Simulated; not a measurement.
Space group Pm-3m (No. 221). a = 4.888 Å, b = 4.888 Å, c = 4.888 Å, α = 90.00°, β = 90.00°, γ = 90.00°
```
atom site symmetry x y z
  Ca    1a m-3m  0.0000  0.0000  0.0000
  Tl    3c    4/mm.m  0.0000  0.5000  0.5000
```

Equation of state of this CaTl3 structure (not necessarily the ground state), with shape and atoms relaxed at each volume where symmetry leaves them free. It has no gap at any of these volumes. Computed with DFT PBE, scalar-relativistic, plane waves, PAW.

Plane waves to 420 eV, a k mesh through Γ of 10×10×10 on the computed 4-atom cell and Gaussian smearing (0.10 eV); no spin polarisation.

```csv
V (Å³/atom),E − E(largest V) (meV/atom),P (GPa)
25.699,29.30,5.46
26.575,4.54,3.70
27.451,-11.42,2.24
28.327,-20.09,1.02
29.203,-22.72,0.02
30.079,-20.36,-0.82
30.955,-13.89,-1.51
32.123,0.00,-2.26
```

Question: Fit a third-order Birch–Murnaghan equation to E(V).

Answer: V0 = 29.20 Å³/atom, B0 = 30 GPa, B0' = 5.3.

Spin-orbit coupling is left out, which matters for the bands of heavy elements.

Cost: 8 runs of about 2.3 core-minutes in all, on Arm Neoverse V1 (shared hosts).